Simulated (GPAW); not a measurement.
# Cu (Fm-3m) in GPAW: a series of runs

The runs below take Cu through optical spectrum, with PBE.

Everything below comes from runs of GPAW 26.7.0. Logs are shortened: lines on timing, memory, paths and dates and some standing lists are left out, and cuts for length are marked. The log counts tension as positive stress, the text compression.

## (1) The structure

It takes space group Fm-3m (No. 225, cubic). The conventional cell has a = 3.541 Å, b = 3.541 Å, c = 3.541 Å, α = 90.00°, β = 90.00°, γ = 90.00°. Around Cu (site symmetry m-3m) lie 12 Cu at 2.50 Å.

## (2) Optical spectrum, PBE

run.py reads:

```python
from ase import Atoms
from ase.dft.bandgap import bandgap
from ase.io import write
from gpaw import GPAW, PW
from gpaw.response.df import DielectricFunction

atoms = Atoms(['Cu'],
              cell=[[0.0, 1.7706018915, 1.7706018915],
                    [1.7706018915, 0.0, 1.7706018915],
                    [1.7706018915, 1.7706018915, 0.0]],
              scaled_positions=[[0.0, 0.0, 0.0]],
              pbc=True)

calc = GPAW(mode=PW(400),
            xc='PBE',
            kpts={'size': (10, 10, 10), 'gamma': True},
            occupations={'name': 'fermi-dirac', 'width': 0.05},
            nbands=14,
            convergence={'density': 1e-06},
            maxiter=150,
            txt='gpaw.txt')
atoms.calc = calc
energy = atoms.get_potential_energy()
calc.write('gs.gpw')
write('result.traj', atoms)
print(f'Energy: {energy:.6f} eV')
print('Fermi level:', round(calc.get_fermi_level(), 4), 'eV')
print(f'Gap: {bandgap(calc)[0]:.4f} eV, direct: {bandgap(calc, direct=True)[0]:.4f} eV')

dense = calc.fixed_density(kpts={'size': (32, 32, 32), 'gamma': True},
                           nbands=22, convergence={'bands': 16, 'eigenstates': 1e-7},
                           update_fermi_level=True, txt='dense.txt')
dense.write('dense.gpw', mode='all')

df = DielectricFunction('dense.gpw', frequencies={'type': 'nonlinear', 'domega0': 0.05, 'omega2': 10},
                        eta=0.1, ecut=50, nbands=16, rate='eta', txt='df.txt')
for direction in ['x']:
    df.get_dielectric_function(xc='RPA', direction=direction, filename=f'df_{direction}.csv')
```

Potentials or basis: GPAW PAW data sets (gpaw-data 1.2.1), pw.

On the command line:

```console
OMP_NUM_THREADS=1 python run.py
```

gpaw.txt:

```text
__  _  _
 | _ |_)|_||  |
 |__||  | ||/\| - 26.7.0

Input parameters:
  mode=PW(ecut=400.0),
  convergence={'density': 1e-06},
  kpts=MonkhorstPack(size=(10, 10, 10), gamma=True),
  maxiter=150,
  nbands=14,
  occupations=Occupations(name='fermi-dirac', width=0.05),
  xc=XC(name='PBE')

Diagonalizing LCAO Hamiltonian
Converting LCAO to pw mode

       Cu

Atoms  # Å, Bohr magnetons
|   | symbol |        x |        y |        z |    initial magnetic moments |
|---|--------|----------|----------|----------|-----------------------------|
| 0 |     Cu | 0.000000 | 0.000000 | 0.000000 | ( 0.0000,  0.0000,  0.0000) |

Unit cell  # Å
| periodic |        x |        y |        z |  lengths |    angles |
|----------|----------|----------|----------|----------|-----------|
|      yes | 0.000000 | 1.770602 | 1.770602 | 2.504009 | 60.000000 |
|      yes | 1.770602 | 0.000000 | 1.770602 | 2.504009 | 60.000000 |
|      yes | 1.770602 | 1.770602 | 0.000000 | 2.504009 | 60.000000 |

Number of symmetries: 48
Symmetry operations  # r_c * U_cc + t_c -> r_c
|    | kind |            matrix            |
|----|------|------------------------------|
|  0 |  σ   |  1, 0, 0,  1, 0,-1,  1,-1, 0 |
|  1 |  C2  |  1, 0, 0,  1,-1, 0,  1, 0,-1 |
|  2 |  E   |  1, 0, 0,  0, 1, 0,  0, 0, 1 |
|  3 |  σ   |  1, 0, 0,  0, 0, 1,  0, 1, 0 |
|  4 |  C4  |  1, 0,-1,  1, 0, 0,  1,-1, 0 |
|  5 |  S6  |  1, 0,-1,  1,-1, 0,  1, 0, 0 |
|  6 |  σ   |  1, 0,-1,  0, 1,-1,  0, 0,-1 |
|  7 |  C3  |  1, 0,-1,  0, 0,-1,  0, 1,-1 |
|  8 |  S6  |  1,-1, 0,  1, 0, 0,  1, 0,-1 |
|  9 |  C4  |  1,-1, 0,  1, 0,-1,  1, 0, 0 |
| 10 |  C3  |  1,-1, 0,  0,-1, 1,  0,-1, 0 |
| 11 |  σ   |  1,-1, 0,  0,-1, 0,  0,-1, 1 |
| 12 |  σ   |  0, 1, 0,  1, 0, 0,  0, 0, 1 |
| 13 |  C4  |  0, 1, 0,  0, 1,-1, -1, 1, 0 |
| 14 |  C3  |  0, 1, 0,  0, 0, 1,  1, 0, 0 |
| 15 |  S6  |  0, 1, 0, -1, 1, 0,  0, 1,-1 |
| 16 |  C2  |  0, 1,-1,  1, 0,-1,  0, 0,-1 |
| 17 |  σ   |  0, 1,-1,  0, 1, 0, -1, 1, 0 |
| 18 |  S4  |  0, 1,-1,  0, 0,-1,  1, 0,-1 |
| 19 |  C4  |  0, 1,-1, -1, 1, 0,  0, 1, 0 |
| 20 |  C3  |  0, 0, 1,  1, 0, 0,  0, 1, 0 |
| 21 |  σ   |  0, 0, 1,  0, 1, 0,  1, 0, 0 |
| 22 |  S6  |  0, 0, 1,  0,-1, 1, -1, 0, 1 |
| 23 |  C4  |  0, 0, 1, -1, 0, 1,  0,-1, 1 |
| 24 |  S4  |  0, 0,-1,  1, 0,-1,  0, 1,-1 |
| 25 |  C3  |  0, 0,-1,  0, 1,-1,  1, 0,-1 |
| 26 |  C2  |  0, 0,-1,  0,-1, 0, -1, 0, 0 |
| 27 |  S6  |  0, 0,-1, -1, 0, 0,  0,-1, 0 |
| 28 |  S4  |  0,-1, 1,  1,-1, 0,  0,-1, 0 |
| 29 |  C4  |  0,-1, 1,  0, 0, 1, -1, 0, 1 |
| 30 |  C2  |  0,-1, 1,  0,-1, 0,  1,-1, 0 |
| 31 |  σ   |  0,-1, 1, -1, 0, 1,  0, 0, 1 |
| 32 |  C3  |  0,-1, 0,  1,-1, 0,  0,-1, 1 |
| 33 |  S6  |  0,-1, 0,  0, 0,-1, -1, 0, 0 |
| 34 |  S4  |  0,-1, 0,  0,-1, 1,  1,-1, 0 |
| 35 |  C2  |  0,-1, 0, -1, 0, 0,  0, 0,-1 |
| 36 |  C2  | -1, 1, 0,  0, 1, 0,  0, 1,-1 |
| 37 |  S6  | -1, 1, 0,  0, 1,-1,  0, 1, 0 |
| 38 |  S4  | -1, 1, 0, -1, 0, 1, -1, 0, 0 |
| 39 |  C3  | -1, 1, 0, -1, 0, 0, -1, 0, 1 |
| 40 |  S6  | -1, 0, 1,  0, 0, 1,  0,-1, 1 |
| 41 |  C2  | -1, 0, 1,  0,-1, 1,  0, 0, 1 |
| 42 |  C3  | -1, 0, 1, -1, 1, 0, -1, 0, 0 |
| 43 |  S4  | -1, 0, 1, -1, 0, 0, -1, 1, 0 |
| 44 |  C2  | -1, 0, 0,  0, 0,-1,  0,-1, 0 |
| 45 |  i   | -1, 0, 0,  0,-1, 0,  0, 0,-1 |
| 46 |  σ   | -1, 0, 0, -1, 1, 0, -1, 0, 1 |
| 47 |  C2  | -1, 0, 0, -1, 0, 1, -1, 1, 0 |

BZ-sampling:
  Number of BZ points: 1000
  Number of IBZ points: 47

  Monkhorst-Pack size: [10, 10, 10]
  Monkhorst-Pack shift: [0.05, 0.05, 0.05]

K-points  # in reciprocal-cell coordinates
|     |                                coordinates |     weight |
|-----|--------------------------------------------|------------|
|   0 | (  0.00000000,   0.00000000,   0.00000000) | 0.00100000 |
|   1 | (  0.10000000,   0.10000000,   0.00000000) | 0.00600000 |
|   2 | (  0.10000000,   0.10000000,   0.10000000) | 0.00800000 |
|   3 | (  0.20000000,   0.10000000,   0.10000000) | 0.01200000 |
|   4 | (  0.20000000,   0.20000000,   0.00000000) | 0.00600000 |
|   5 | (  0.20000000,   0.20000000,   0.10000000) | 0.02400000 |
|   6 | (  0.20000000,   0.20000000,   0.20000000) | 0.00800000 |
|   7 | (  0.30000000,   0.20000000,   0.10000000) | 0.02400000 |
|   8 | (  0.30000000,   0.20000000,   0.20000000) | 0.02400000 |
|   9 | (  0.30000000,   0.30000000,   0.00000000) | 0.00600000 |
| ... |                                            |            |
|  46 | (  0.50000000,   0.50000000,   0.50000000) | 0.00400000 |

Plane wave coefficients: 210
Cutoff: 400.0 eV

Spin-components: 1 (collinear spins)
Bands:           14
Projectors:      6
Spin-degeneracy: 2
Datatype:        complex128

Parallelization:
  kpt:    1
  domain: 1
  band:   1

Density:
  Valence electrons: 11.0
  Components: 1
  Grid points: [12 12 12]
  Charge: 0.0  # |e|

Potential:
  Grid points: [12 12 12]

species:
  Cu:
    name:    Copper
    Z:       29.0
    valence: 11
    core:    18
    charge:  0.0  # [|e|]
    compensation charges:
      type: gauss
      rc: 0.33  # [Å]
      lmax: 2
    cutoffs:
      filter: 2.06  # [Å]
      core: 2.43  # [Å]
    projectors
    | kind |    occ | energy [eV] | rcut [Å] |
    |------|--------|-------------|----------|
    |   4s |  1.000 |      -4.609 |    1.164 |
    |   4p |  0.000 |      -0.698 |    1.164 |
    |   3d | 10.000 |      -5.039 |    1.058 |
    |    s |        |      22.603 |    1.164 |
    |    p |        |      26.513 |    1.164 |
    |    d |        |      22.172 |    1.058 |

    Using partial waves for Cu as LCAO basis

Reference energy: -45021.451841  # eV

eigensolver:
  PPCG
  Converge bands: occupied
  niter=2

density mixing:
  MSR1-Mixer
  Pratt-step length: 0.05
  Maximum mixing coefficient: 0.75
  Old densities: 10
  SVD Regularization: 0.005
  Good broyden scale: 1.0
  Trust region scale: 1.0
  Backstep threshold: 4.0
  History deletion threshold: 6.0
  Fourier metric: weight=20.0, sigma=0.015

occupation numbers:
  Fermi-Dirac:
    width: 0.0500  # eV

poisson solver:
  ecut: 3200.0  # eV

xc functional:
  name: PBE with 2 nearest neighbor stencil

convergence criteria:
- Maximum integral of absolute [dens]ity change: 1e-06 electrons / valence electron
- Maximum [total energy] change in last 3 cyles: 0.0005 eV / valence electron
- Maximum integral of absolute [eigenst]ate change: 4e-08 eV^2 / valence electron
maximum number of iterations: 150

SCF iterations
|iter     | |      energy | eigst |  dens |
|---------|-|-------------|-------|-------|
|iter:   1| |   -4.474581 | -0.53 |       |
|iter:   2| |   -4.105999 | -3.17 | -0.89 |
|iter:   3| |   -3.507913 | -2.25 | -0.99 |
|iter:   4| |   -3.496050 | -4.18 | -1.75 |
|iter:   5| |   -3.488732 | -3.58 | -1.95 |
|iter:   6| |   -3.488737 | -6.97 | -3.46 |
|iter:   7| |   -3.488734c| -6.71 | -3.60 |
|iter:   8| |   -3.488734c| -8.22c| -4.87 |
|iter:   9| |   -3.488734c| -8.02c| -5.12 |
|iter:  10| |   -3.488734c| -9.67c| -6.69c|

Converged in 10 steps
Energy contributions relative to reference atoms: (reference = -45021.451841)

Energy contributions:
  Kinetic:         -11.103357
  Coulomb:           8.736078
  Zero:              0.259872
  External:          0.000000
  Xc:               -1.378874
  Entropy:          -0.004905
  Spinorbit:         0.000000
  ----------------------------
  Free energy:      -3.491186
  Extrapolated:     -3.488734

dipole moment: (-7.745397, -7.745397, -7.745397)  # |e|*Ang

Fermi level: 8.762
Eigenvalues  # (at kpt = [0.000, 0.000, 0.000])
| band index |      eig [eV] | occ [0-2] |
|------------|---------------|-----------|
|          0 |        -0.996 |     2.000 |
|          1 |         5.665 |     2.000 |
|          2 |         5.665 |     2.000 |
|          3 |         5.665 |     2.000 |
|          4 |         6.565 |     2.000 |
|          5 |         6.565 |     2.000 |
|          6 |        32.431 |     0.000 |
|          7 |        35.300 |     0.000 |
|          8 |        35.300 |     0.000 |
|          9 |        35.300 |     0.000 |
|         10 |        37.555 |     0.000 |
|         11 |        37.555 |     0.000 |
|         12 |        37.555 |     0.000 |
|         13 |        41.405 |     0.000 |

No gap
No difference between direct/indirect transitions
# Writing to gs.gpw (mode='')
```

Run time: 69 s. Hardware: 1 thread of Arm Neoverse V2, shared host; peak memory 0.36 GiB.

Results:

```yaml
Free_energy: -3.4912 eV
Band_gap_on_the_k_mesh: none (metal or under the smearing width)
```

Dielectric function (mean over the directions given):
```tsv
energy (eV)	real part	imaginary part
0.77	-117.04	33.05
1.66	-16.58	6.14
2.66	-5.49	6.97
3.69	-2.42	5.68
4.51	-0.63	5.59
5.53	-2.29	5.36
6.55	-1.26	3.29
7.38	-0.60	2.99
8.43	-0.68	2.53
9.47	-0.49	2.06
10.26	-0.31	1.73
11.31	0.03	1.55
12.30	0.16	1.42
13.24	0.26	1.49
14.22	0.20	1.46
15.26	0.09	1.46
16.21	-0.01	1.23
17.36	0.07	1.04
18.58	0.06	0.80
19.87	0.13	0.64
```

Caveat: the intraband term hangs on this k mesh; the long-wavelength limit can be off by several per cent where d states take part; independent-particle spectra lack excitons.

## (3) Optical spectrum, PBE

This run uses another cell than the first one, of 11.34 Å³/atom, 1.021 times its volume.

run.py: that of step 2 with these lines changed.

```diff
@@ -7,5 +7,5 @@
 atoms = Atoms(['Cu'],
-              cell=[[0.0, 1.7706018915, 1.7706018915],
-                    [1.7706018915, 0.0, 1.7706018915],
-                    [1.7706018915, 1.7706018915, 0.0]],
+              cell=[[0.0, 1.7830713297, 1.7830713297],
+                    [1.7830713297, 0.0, 1.7830713297],
+                    [1.7830713297, 1.7830713297, 0.0]],
               scaled_positions=[[0.0, 0.0, 0.0]],
```

Potentials or basis: GPAW PAW data sets (gpaw-data 1.2.1), pw.

On the command line:

```console
OMP_NUM_THREADS=1 python run.py
```

gpaw.txt:

```text
__  _  _
 | _ |_)|_||  |
 |__||  | ||/\| - 26.7.0

Input parameters:
  mode=PW(ecut=400.0),
  convergence={'density': 1e-06},
  kpts=MonkhorstPack(size=(10, 10, 10), gamma=True),
  maxiter=150,
  nbands=14,
  occupations=Occupations(name='fermi-dirac', width=0.05),
  xc=XC(name='PBE')

Diagonalizing LCAO Hamiltonian
Converting LCAO to pw mode

       Cu

Atoms  # Å, Bohr magnetons
|   | symbol |        x |        y |        z |    initial magnetic moments |
|---|--------|----------|----------|----------|-----------------------------|
| 0 |     Cu | 0.000000 | 0.000000 | 0.000000 | ( 0.0000,  0.0000,  0.0000) |

Unit cell  # Å
| periodic |        x |        y |        z |  lengths |    angles |
|----------|----------|----------|----------|----------|-----------|
|      yes | 0.000000 | 1.783071 | 1.783071 | 2.521644 | 60.000000 |
|      yes | 1.783071 | 0.000000 | 1.783071 | 2.521644 | 60.000000 |
|      yes | 1.783071 | 1.783071 | 0.000000 | 2.521644 | 60.000000 |

Number of symmetries: 48
Symmetry operations  # r_c * U_cc + t_c -> r_c
[... 164 lines left out ...]
|iter:   4| |   -3.514429 | -4.28 | -1.75 |
|iter:   5| |   -3.507250 | -3.64 | -1.95 |
|iter:   6| |   -3.507255 | -6.83 | -3.47 |
|iter:   7| |   -3.507251c| -6.74 | -3.63 |
|iter:   8| |   -3.507251c| -8.33c| -4.91 |
|iter:   9| |   -3.507251c| -8.07c| -5.14 |
|iter:  10| |   -3.507251c| -9.74c| -6.80c|

Converged in 10 steps
Energy contributions relative to reference atoms: (reference = -45021.451841)

Energy contributions:
  Kinetic:         -11.862880
  Coulomb:           9.322151
  Zero:              0.257304
  External:          0.000000
  Xc:               -1.221388
  Entropy:          -0.004875
  Spinorbit:         0.000000
  ----------------------------
  Free energy:      -3.509689
  Extrapolated:     -3.507251

dipole moment: (-7.793578, -7.793578, -7.793578)  # |e|*Ang

Fermi level: 8.477
Eigenvalues  # (at kpt = [0.000, 0.000, 0.000])
| band index |      eig [eV] | occ [0-2] |
|------------|---------------|-----------|
|          0 |        -1.114 |     2.000 |
|          1 |         5.450 |     2.000 |
|          2 |         5.450 |     2.000 |
|          3 |         5.450 |     2.000 |
|          4 |         6.321 |     2.000 |
|          5 |         6.321 |     2.000 |
|          6 |        31.955 |     0.000 |
|          7 |        34.661 |     0.000 |
|          8 |        34.661 |     0.000 |
|          9 |        34.661 |     0.000 |
|         10 |        36.912 |     0.000 |
|         11 |        36.912 |     0.000 |
|         12 |        36.912 |     0.000 |
|         13 |        40.759 |     0.000 |

No gap
No difference between direct/indirect transitions
# Writing to gs.gpw (mode='')
```

df.txt:

```text
NonLinearFrequencyDescriptor(from 0.000 to 63.607 eV, 351 points)
NonLinearFrequencyDescriptor(from 0.000 to 63.607 eV, 351 points)

Calculating chi0 body with:
    Ground state adapter containing:
    Number of spins: 1
    Number of kpoints: 32768
    Number of irreducible kpoints: 897
    Number of completely occupied states: 5
    Number of partially occupied states: 6

    Linear response parametrization:
    q_c: [0.0, 0.0, 0.0]
    Number of frequency points: 351
[... 42 lines left out ...]
    Number of spins: 1
    Number of kpoints: 32768
    Number of irreducible kpoints: 897
    Number of completely occupied states: 5
    Number of partially occupied states: 6

Symmetries of q_c:
    Direct symmetries (Uq -> q): 48
    Indirect symmetries (TUq -> q): 0
In total 48 allowed symmetries.

Integral kind: intraband
Plasma frequency:
[[8.79+0.j 0.  +0.j 0.  +0.j]
 [0.  -0.j 8.79+0.j 0.  +0.j]
 [0.  -0.j 0.  -0.j 8.79+0.j]]

Finished calculating chi0
```

Wall time 69 s (1 thread of Arm Neoverse V2, shared host); peak memory 0.37 GiB.

Results:

```
Free energy            : -3.5097 eV
Band gap on the k mesh : none (metal or under the smearing width)
```

Dielectric function (mean over the directions given):
| energy (eV) | real part | imaginary part |
| --- | --- | --- |
| 0.77 | -114.56 | 32.42 |
| 1.15 | -47.84 | 10.29 |
| 1.66 | -15.95 | 6.42 |
| 2.18 | -8.02 | 8.49 |
| 2.54 | -6.09 | 7.47 |
| 3.04 | -3.95 | 6.95 |
| 3.56 | -2.62 | 5.72 |
| 4.03 | -1.12 | 5.36 |
| 4.44 | -0.69 | 5.77 |
| 4.94 | -0.51 | 7.02 |
| 5.38 | -2.40 | 5.48 |
| 5.91 | -2.25 | 3.94 |
| 6.31 | -1.52 | 3.28 |
| 6.79 | -1.28 | 2.88 |
| 7.29 | -0.73 | 3.17 |
| 7.81 | -0.75 | 2.66 |
| 8.16 | -0.71 | 2.52 |
| 8.71 | -0.61 | 1.99 |
| 9.18 | -0.59 | 2.19 |
| 9.66 | -0.51 | 1.93 |
| 10.06 | -0.33 | 1.71 |
| 10.57 | -0.19 | 1.53 |
| 11.09 | 0.01 | 1.53 |
| 11.52 | 0.04 | 1.57 |
| 11.96 | 0.11 | 1.43 |
| 12.42 | 0.24 | 1.48 |
| 12.88 | 0.22 | 1.49 |
| 13.48 | 0.15 | 1.44 |
| 13.85 | 0.20 | 1.43 |
| 14.35 | 0.15 | 1.38 |
| 14.86 | 0.18 | 1.42 |
| 15.39 | 0.08 | 1.30 |
| 15.80 | 0.00 | 1.25 |
| 16.36 | -0.01 | 1.11 |
| 16.93 | 0.03 | 0.99 |
| 17.51 | -0.02 | 0.85 |
| 17.96 | 0.08 | 0.90 |
| 18.58 | 0.10 | 0.78 |
| 19.22 | 0.16 | 0.68 |
| 19.87 | 0.19 | 0.56 |

Caveat: the intraband term hangs on this k mesh; the long-wavelength limit can be off by several per cent where d states take part; independent-particle spectra lack excitons.

(Continued in part 2 of 2.)
